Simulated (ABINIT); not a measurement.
Set up this calculation in ABINIT 10.8.3 (patched build), as the native input.

```
Task                                            : single point
Functional                                      : PBE
Potentials or basis                             : JTH PAW PBE v2.0
Cutoff                                          : 626 eV
k mesh                                          : 6 × 6 × 6
Occupations                                     : fermi-dirac, width 0.05 eV
Spin                                            : no spin polarisation
Fine-grid cutoff                                : 1224.51 eV
Exchange and correlation inside the PAW spheres : full angular mesh (pawxcdev 0, this build's default; the released program takes 1)
```

The system is ZrPbO3.

```
Pb Zr O
1.0
     4.20893    0.00000    0.00000
     0.00000    4.20893    0.00000
     0.00000    0.00000    4.20893
Pb Zr O
1 1 3
Direct
  0.49939 0.50042 0.50084
  0.99647 0.00462 0.00465
  0.99196 0.49880 0.00246
  0.01083 0.00919 0.48914
  0.50011 0.00322 0.00910
```

The cell is a database's computed one.

The cell isn't the ideal one: atoms moved at random, drawn with an rms of 0.05 Å.

One way to write it, as run:

run.abi

```
# Pseudopotentials
pp_dirpath "./"
pseudos "Pb.GGA_PBE-JTH.xml, Zr.GGA_PBE-JTH.xml, O.GGA_PBE-JTH.xml"

# Structure
acell 4.208933 4.208933 4.208933 Angstrom
rprim
     1.0000000000     0.0000000000     0.0000000000
     0.0000000000     1.0000000000     0.0000000000
     0.0000000000     0.0000000000     1.0000000000
ntypat 3
znucl 82 40 8
natom 5
typat 1 2 3 3 3
xred
     0.4993850000     0.5004190000     0.5008420000
    -0.0035340000     0.0046210000     0.0046540000
    -0.0080400000     0.4988020000     0.0024560000
     0.0108310000     0.0091920000     0.4891450000
     0.5001100000     0.0032170000     0.0090990000
chkprim 0
chksymtnons 0
tolsym 1.0e-6

# Plane-wave basis
ecut 23.0
pawecutdg 45.0

# k points
kptopt 1
ngkpt 6 6 6
nshiftk 1
shiftk 0.0 0.0 0.0

# Exchange and correlation
ixc 11

# Bands and occupations
nband 27
occopt 3
tsmear 0.05 eV

# SCF cycle
nstep 100
tolvrs 1.0e-9

# Output
iomode 3
prtwf 0
prteig 0
prtebands 0
prtvol 2
prtden 1
prtvha 1
prtvclmb 1
prtpot 1
```

Potentials or basis: JTH PAW PBE v2.0.

The run is started by

```console
$ abinit run.abi > log 2>&1
```

It gave:

| Property | Result |
| --- | --- |
| Pressure | -2.4 GPa |
| Largest force | 0.828 eV/Å |
| Band gap on the k mesh | 2.27 eV, indirect (least direct gap 2.42 eV) |
| Valence electrons inside the program's atomic spheres | Pb 11.21; Zr 8.96; O 4.54, 4.55 |

Caveat: spin-orbit coupling is left out, which as a rule narrows the gap of such compounds by several tenths of an eV.

It took 8.2 min on 1 thread of Arm Neoverse V1 (shared host), peak memory 0.34 GiB.
